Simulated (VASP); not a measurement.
# GaP (P6_3mc) in VASP: notebook

One crystal, GaP, is run at these levels: r2SCAN; tasks: single point.

Program: VASP 6.6.1. These are calculated values, not measurements. Logs are shortened: lines on timing, memory, paths and dates and some standing lists are left out, and cuts for length are marked.

## 1. The crystal as given

The structure is hexagonal, space group P6_3mc (No. 186). Conventional cell: a = 3.842 Å, b = 3.842 Å, c = 6.337 Å, α = 90.00°, β = 90.00°, γ = 120.00°. Ga (site symmetry 3m) has 4 P at 2.36 to 2.37 Å as nearest neighbours. P (site symmetry 3m) has 4 Ga at 2.36 to 2.37 Å as nearest neighbours.

Measurements of this composition are mostly on another form, of space group No. 216.

## 2. Single point, r2SCAN

POSCAR reads:

```
GaP
1.0
    3.8416063812      0.0000000000      0.0000000000
   -1.9208031906      3.3269287175      0.0000000000
    0.0000000000      0.0000000000      6.3371385925
Ga P
2 2
Direct
    0.6666666667      0.3333333333      0.5001284864
    0.3333333333      0.6666666667      0.0001284864
    0.6666666667      0.3333333333      0.8738715136
    0.3333333333      0.6666666667      0.3738715136
```

INCAR.step1 reads:

```
PREC = Accurate
ENCUT = 520
ISMEAR = 0
SIGMA = 0.02
LREAL = False
LASPH = True
NELM = 100
NBANDS = 26
GGA = PE
ALGO = Normal
EDIFF = 1E-4
LWAVE = True
LCHARG = False
```

INCAR.step2 reads:

```
PREC = Accurate
ENCUT = 520
EDIFF = 1E-7
ISMEAR = 0
SIGMA = 0.02
LREAL = False
LASPH = True
NELM = 100
ALGO = Normal
ISIF = 2
LWAVE = False
LCHARG = False
METAGGA = R2SCAN
LMIXTAU = True
NBANDS = 26
ISTART = 1
```

KPOINTS reads:

```
regular mesh
0
Gamma
  9 9 4
```

Potentials or basis: VASP PAW PBE potentials, release 64 (Ga_d, P).

The run is started by

```
> cat potpaw_PBE.64/Ga_d/POTCAR potpaw_PBE.64/P/POTCAR > POTCAR
> cp INCAR.step1 INCAR
> mpirun -np 1 vasp_std > vasp.out
> cp INCAR.step2 INCAR
> mpirun -np 1 vasp_std > vasp.out
```

OUTCAR:

```text
PREC = Accurate
   ENCUT = 520
   EDIFF = 1E-7
   ISMEAR = 0
   LREAL = False
   LASPH = True
   NELM = 100
   ISIF = 2
   METAGGA = R2SCAN
   ISTART = 1

 ion  position               nearest neighbor table
   1  0.667  0.333  0.500-   4 2.36   4 2.36   4 2.36   3 2.37
   2  0.333  0.667  0.000-   3 2.36   3 2.36   3 2.36   4 2.37
   3  0.667  0.333  0.874-   2 2.36   2 2.36   2 2.36   1 2.37
   4  0.333  0.667  0.374-   1 2.36   1 2.36   1 2.36   2 2.37

  LATTYP: Found a hexagonal cell.
 ALAT       =     3.8416063812
 C/A-ratio  =     1.6496064312

  Lattice vectors:

 A1 = (   3.8416063812,   0.0000000000,   0.0000000000)
 A2 = (  -1.9208031906,   3.3269287175,   0.0000000000)
 A3 = (   0.0000000000,   0.0000000000,   6.3371385925)

Analysis of symmetry for initial positions (statically):
=====================================================================
 Subroutine PRICEL returns:
 Original cell was already a primitive cell.

 Routine SETGRP: Setting up the symmetry group for a
 hexagonal supercell.

 Subroutine GETGRP returns: Found 12 space group operations
 (whereof  6 operations were pure point group operations)
 out of a pool of 24 trial point group operations.

The static configuration has the point symmetry C_3v.
 The point group associated with its full space group is C_6v.

Analysis of symmetry for dynamics (positions and initial velocities):
=====================================================================
 Subroutine PRICEL returns:
 Original cell was already a primitive cell.

 Routine SETGRP: Setting up the symmetry group for a
 hexagonal supercell.

 Subroutine GETGRP returns: Found 12 space group operations
 (whereof  6 operations were pure point group operations)
 out of a pool of 24 trial point group operations.

The dynamic configuration has the point symmetry C_3v.
 The point group associated with its full space group is C_6v.

 Subroutine INISYM returns: Found 12 space group operations
 (whereof  6 operations are pure point group operations),
 and found     1 'primitive' translations

----------------------------------------------------------------------------------------

                                     Primitive cell

  volume of cell :      80.9934

  direct lattice vectors                    reciprocal lattice vectors
     3.841606381  0.000000000  0.000000000     0.260307773  0.150288763  0.000000000
    -1.920803191  3.326928717  0.000000000     0.000000000  0.300577525  0.000000000
     0.000000000  0.000000000  6.337138592     0.000000000  0.000000000  0.157799926

  length of vectors
     3.841606381  3.841606381  6.337138592     0.300577525  0.300577525  0.157799926

  position of ions in fractional coordinates (direct lattice)
     0.666666667  0.333333333  0.500128486
     0.333333333  0.666666667  0.000128486
     0.666666667  0.333333333  0.873871514
     0.333333333  0.666666667  0.373871514

  ion indices of the primitive-cell ions
   primitive index   ion index
                 1           1
                 2           2
                 3           3
                 4           4

----------------------------------------------------------------------------------------

 KPOINTS: regular mesh

Automatic generation of k-mesh.
 Grid dimensions read from file:
 generate k-points for:    9    9    4

 Generating k-lattice:

  Cartesian coordinates                     Fractional coordinates (reciprocal lattice)
     0.028923086  0.016698751  0.000000000     0.111111111  0.000000000  0.000000000
     0.000000000  0.033397503  0.000000000     0.000000000  0.111111111  0.000000000
     0.000000000  0.000000000  0.039449981     0.000000000  0.000000000  0.250000000

  Length of vectors
     0.033397503  0.033397503  0.039449981

  Shift w.r.t. Gamma in fractional coordinates (k-lattice)
     0.000000000  0.000000000  0.000000000

 Subroutine IBZKPT returns following result:
 ===========================================

 Found     36 irreducible k-points:

 Following reciprocal coordinates:
            Coordinates               Weight
  0.000000  0.000000  0.000000      1.000000
  0.111111  0.000000  0.000000      6.000000
  0.222222  0.000000  0.000000      6.000000
  0.333333  0.000000  0.000000      6.000000
  0.444444  0.000000  0.000000      6.000000
  0.111111  0.111111  0.000000      6.000000
[... 16 lines left out ...]
  0.333333  0.222222  0.250000     24.000000
  0.333333  0.333333  0.250000      4.000000
 [... further k-points ...]
   k-points           NKPTS =     36   k-points in BZ     NKDIM =     36   number of bands    NBANDS=     26
   number of dos      NEDOS =    301   number of ions     NIONS =      4
   total plane-waves  NPLWV =  43200
   dimension x,y,z NGX =    30 NGY =   30 NGZ =   48
   dimension x,y,z NGXF=    60 NGYF=   60 NGZF=   96
   ions per type =               2   2
   NGX,Y,Z   is equivalent  to a cutoff of  12.98, 12.98, 12.59 a.u.
   NGXF,Y,Z  is equivalent  to a cutoff of  25.97, 25.97, 25.18 a.u.
 SYSTEM =  unknown system
   PREC   = accura    normal or accurate (medium, high low for compatibility)
   ISTART =      1    job   : 0-new  1-cont  2-samecut
   ICHARG =      0    charge: 1-file 2-atom 10-const
   ISPIN  =      1    spin polarized calculation?
   LNONCOLLINEAR =      F non collinear calculations
   LSORBIT =      F    spin-orbit coupling
   LASPH  =      T    aspherical Exc in radial PAW
   ENCUT  =  520.0 eV  38.22 Ry    6.18 a.u.   7.14  7.14 11.78*2*pi/ulx,y,z
   NELM   =    100;   NELMIN=  2; NELMDL=  0     # of ELM steps
   EDIFF  = 0.1E-06   stopping-criterion for ELM
   LREAL  =      F    real-space projection
   EDIFFG = 0.1E-05   stopping-criterion for IOM
   NSW    =      0    number of steps for IOM
   IBRION =     -1    ionic relax: 0-MD 1-quasi-New 2-CG
   NFREE  =      0    steps in history (QN), initial steepest desc. (CG)
   ISIF   =      2    stress and relaxation
   ISYM   =      2    0-nonsym 1-usesym 2-fastsym
   POTIM  = 0.5000    time-step for ionic-motion
   TEBEG  =    0.0;   TEEND  =   0.0 temperature during run
   PSTRESS=    0.0 pullay stress
   NELECT =      36.0000    total number of electrons
   NUPDOWN=      -1.0000    fix difference up-down
   EMIN   =  10.00;   EMAX   =-10.00  energy-range for DOS
   EFERMI =   0.00;   METHOD = LEGACY
   ISMEAR =     0;   SIGMA  =   0.02  broadening in eV -4-tet -1-fermi 0-gaus
   EFERMI_NEDOS =   21; number of points for ismear=-14 and -15
   IALGO  =     38    algorithm
   IMIX   =      4    mixing-type and parameters
     AMIX     =   0.40;   BMIX     =  1.00
     AMIX_MAG =   1.60;   BMIX_MAG =  1.00
  volume/ion in A,a.u.               =      20.25       136.64
  Fermi-wavevector in a.u.,A,eV,Ry     =   1.249374  2.360975 21.237817  1.560935
  Thomas-Fermi vector in A             =   2.383418
   LORBIT       =      0    0 simple, 1 ext, 2 COOP (PROOUT), +10 PAW based schemes
   METAGGA = R2SCAN    functional components
   LHFCALC =     F    Hartree Fock is set to
   AEXX    =    0.0000 exact exchange contribution
   IVDW    =     0    specifies the selected vdW correction
   LEPSILON=     F    determine dielectric tensor
   LRPA    =     F    only Hartree local field effects (RPA)
 non-spin polarized calculation
 Gauss-broadening in eV      SIGMA  =   0.02
  energy-cutoff  :      520.00
  volume of cell :       80.99
 maximum number of plane-waves:      2208
 NGX is ok and might be reduce to    30
   NGX = 15   NGY = 15   NGZ = 23

 number of electron      35.9999990 magnetization

 Free energy of the ion-electron system (eV)
  ---------------------------------------------------
  ext. energy  EPLUGINS =         0.00000000
  ---------------------------------------------------
  free energy    TOTEN  =       -42.88995397 eV

  energy without entropy =      -42.88995397  energy(sigma->0) =      -42.88995397

 E-fermi :   4.6785     XC(G=0): -10.5418

 val. band max:        4.5649978101   @ k =   0.0000   0.0000   0.0000
 cond. band min:       6.3041924116   @ k =   0.0000   0.0000   0.0000
 fundamental gap:      1.7391946015
 Fermi energy:         4.6784693649

 k-point     1 :       0.0000    0.0000    0.0000
  band No.  band energies     occupation
      1     -10.6267      2.00000
      2     -10.5334      2.00000
      3     -10.5287      2.00000
      4     -10.5287      2.00000
      5     -10.5126      2.00000
      6     -10.5126      2.00000
[... 18 lines left out ...]
     25      10.4637      0.00000
     26      12.9310      0.00000

 k-point     2 :       0.1111    0.0000    0.0000
  band No.  band energies     occupation
      1     -10.6307      2.00000
      2     -10.5429      2.00000
      3     -10.5290      2.00000
      4     -10.5246      2.00000
      5     -10.5076      2.00000
      6     -10.5075      2.00000
[... 18 lines left out ...]
     25      10.9818      0.00000
     26      12.0200      0.00000

 k-point     3 :       0.2222    0.0000    0.0000
  band No.  band energies     occupation
      1     -10.6412      2.00000
      2     -10.5745      2.00000
      3     -10.5201      2.00000
      4     -10.5154      2.00000
      5     -10.4947      2.00000
      6     -10.4942      2.00000
[... 18 lines left out ...]
     25      11.8558      0.00000
     26      12.2824      0.00000

 k-point     4 :       0.3333    0.0000    0.0000
  band No.  band energies     occupation
      1     -10.6531      2.00000
      2     -10.6069      2.00000
      3     -10.5110      2.00000
      4     -10.5074      2.00000
      5     -10.4813      2.00000
      6     -10.4790      2.00000
[... 18 lines left out ...]
     25      12.5741      0.00000
     26      13.8274      0.00000

 k-point     5 :       0.4444    0.0000    0.0000
  band No.  band energies     occupation
      1     -10.6601      2.00000
      2     -10.6271      2.00000
      3     -10.5056      2.00000
      4     -10.5038      2.00000
      5     -10.4732      2.00000
      6     -10.4690      2.00000
[... 18 lines left out ...]
     25      13.1111      0.00000
     26      14.7524      0.00000

 k-point     6 :       0.1111    0.1111    0.0000
  band No.  band energies     occupation
      1     -10.6376      2.00000
      2     -10.5651      2.00000
      3     -10.5223      2.00000
      4     -10.5184      2.00000
      5     -10.4990      2.00000
      6     -10.4985      2.00000
[... 427 lines left out ...]
 k-point    21 :       0.4444    0.1111    0.2500
  band No.  band energies     occupation
      1     -10.6528      2.00000
      2     -10.6337      2.00000
      3     -10.5012      2.00000
      4     -10.4983      2.00000
      5     -10.4795      2.00000
      6     -10.4758      2.00000
[... 18 lines left out ...]
     25      13.5292      0.00000
     26      14.5635      0.00000

 k-point    22 :       0.2222    0.2222    0.2500
  band No.  band energies     occupation
      1     -10.6457      2.00000
      2     -10.6212      2.00000
      3     -10.5051      2.00000
      4     -10.5003      2.00000
      5     -10.4832      2.00000
      6     -10.4823      2.00000
[... 18 lines left out ...]
     25      11.5859      0.00000
     26      13.0665      0.00000

 k-point    23 :       0.3333    0.2222    0.2500
  band No.  band energies     occupation
      1     -10.6473      2.00000
      2     -10.6339      2.00000
      3     -10.5040      2.00000
      4     -10.4924      2.00000
      5     -10.4812      2.00000
      6     -10.4782      2.00000
[... 18 lines left out ...]
     25      12.8583      0.00000
     26      13.2403      0.00000

 k-point    24 :       0.3333    0.3333    0.2500
  band No.  band energies     occupation
      1     -10.6413      2.00000
      2     -10.6413      2.00000
      3     -10.5050      2.00000
      4     -10.4836      2.00000
      5     -10.4836      2.00000
      6     -10.4799      2.00000
[... 18 lines left out ...]
     25      13.2690      0.00000
     26      13.5471      0.00000

 [... further k-points ...]
[... 5 lines left out ...]
  --------------------------------------------------------------------------------------
  -------------------------------------------------------------------------------------
  Total       -0.0161077     -0.0161077     -0.0124532      0.0000000      0.0000000      0.0000000
  in kB       -0.3186367     -0.3186367     -0.2463442      0.0000000      0.0000000      0.0000000
  external PRESSURE =      -0.2945392 kB  Pullay stress =       0.0000000 kB

 VOLUME and BASIS-vectors are now :
 -----------------------------------------------------------------------------
  energy-cutoff  :      520.00
  volume of cell :       80.99
      direct lattice vectors                 reciprocal lattice vectors
     3.841606381  0.000000000  0.000000000     0.260307773  0.150288763  0.000000000
    -1.920803191  3.326928717  0.000000000     0.000000000  0.300577525  0.000000000
     0.000000000  0.000000000  6.337138592     0.000000000  0.000000000  0.157799926

 POSITION                                       TOTAL-FORCE (eV/Angst)
 -----------------------------------------------------------------------------------
      1.92080      1.10898      3.16938         0.000000      0.000000     -0.003424
     -0.00000      2.21795      0.00081        -0.000000     -0.000000     -0.003424
      1.92080      1.10898      5.53784        -0.000000     -0.000000      0.003424
     -0.00000      2.21795      2.36928        -0.000000     -0.000000      0.003424
 -----------------------------------------------------------------------------------
    total drift:                                0.000000      0.000001     -0.009006

  FREE ENERGIE OF THE ION-ELECTRON SYSTEM (eV)
  ---------------------------------------------------
  free  energy   TOTEN  =       -42.8899539682 eV

  energy  without entropy=      -42.8899539682  energy(sigma->0) =      -42.88995397
```

Run time: 2.8 min. Hardware: 1 thread of AMD EPYC 9R45 (Zen 5), shared host; peak memory 0.21 GiB.

What came out:

- Free energy: -42.8900 eV
- Pressure: 0.0 GPa
- Largest force: 0.003 eV/Å
- Band gap on the k mesh: 1.74 eV, direct

Forces on the atoms (eV/Å):
```
Ga   0.000  0.000 -0.003
Ga   0.000  0.000 -0.003
P    0.000  0.000  0.003
P    0.000  0.000  0.003
```

Caveat: the PAW data sets were made with another functional, which shifts forces and pressure a little; an odd mesh through Γ misses points on the zone boundary, where band edges often lie.

## 3. Single point, r2SCAN

POSCAR is that of step 2.

INCAR.step1 reads:

```
SYSTEM = GaP
  PREC = Accurate
  ENCUT = 520
  ISMEAR = 0
  SIGMA = 0.02
  LREAL = .FALSE.
  LASPH = .TRUE.
  NELM = 100
  NBANDS = 26
  GGA = PE
  ALGO = Normal
  EDIFF = 1E-4
  LWAVE = .TRUE.
  LCHARG = .FALSE.
```

INCAR.step2 reads:

```
SYSTEM = GaP
  PREC = Accurate
  ENCUT = 520
  EDIFF = 1E-6
  ISMEAR = 0
  SIGMA = 0.02
  LREAL = .FALSE.
  LASPH = .TRUE.
  NELM = 100
  ALGO = Normal
  ISIF = 2
  LWAVE = .FALSE.
  LCHARG = .TRUE.
  METAGGA = R2SCAN
  LMIXTAU = .TRUE.
  LELF = .TRUE.
  LVHAR = .TRUE.
  NBANDS = 26
  ISTART = 1
```

KPOINTS reads:

```
regular mesh
0
G
  9 9 4
  0 0 0
```

Potentials or basis: VASP PAW PBE potentials, release 64 (Ga_d, P).

The run is started by

```
> cat potpaw_PBE.64/Ga_d/POTCAR potpaw_PBE.64/P/POTCAR > POTCAR
> cp INCAR.step1 INCAR
> mpirun -np 1 vasp_std > vasp.out
> cp INCAR.step2 INCAR
> mpirun -np 1 vasp_std > vasp.out
```

It took 3.1 min on 1 thread of Intel Xeon Platinum 8375C at 2.90GHz (Ice Lake), shared host; peak memory 0.24 GiB.

It converged, with:

```
Free energy            : -42.8900 eV
Pressure               : 0.0 GPa
Largest force          : 0.003 eV/Å
Band gap on the k mesh : 1.74 eV, direct
```

Forces in eV/Å, atoms in the order of the input:
```
Ga   0.000  0.000 -0.003
Ga   0.000  0.000 -0.003
P    0.000  0.000  0.003
P    0.000  0.000  0.003
```

Levels at points of the mesh, in eV from the valence-band top:
```csv
k point,band 14,band 15,band 16,band 17,band 18,band 19,band 20,band 21,band 22,band 23
"(0.00, 0.00, 0.00)",-1.30,-1.30,-0.20,0.00,0.00,1.74,2.35,3.94,3.94,4.34
"(0.00, 0.00, 0.50)",-4.13,-0.73,-0.73,-0.73,-0.73,2.54,2.54,4.74,4.74,4.74
```

Caveat: the PAW data sets were made with another functional, which shifts forces and pressure a little; an odd mesh through Γ misses points on the zone boundary, where band edges often lie. r2SCAN opens gaps a little over a GGA but as a rule still falls short of measured ones.

(Part 1 of 2 ends here.)
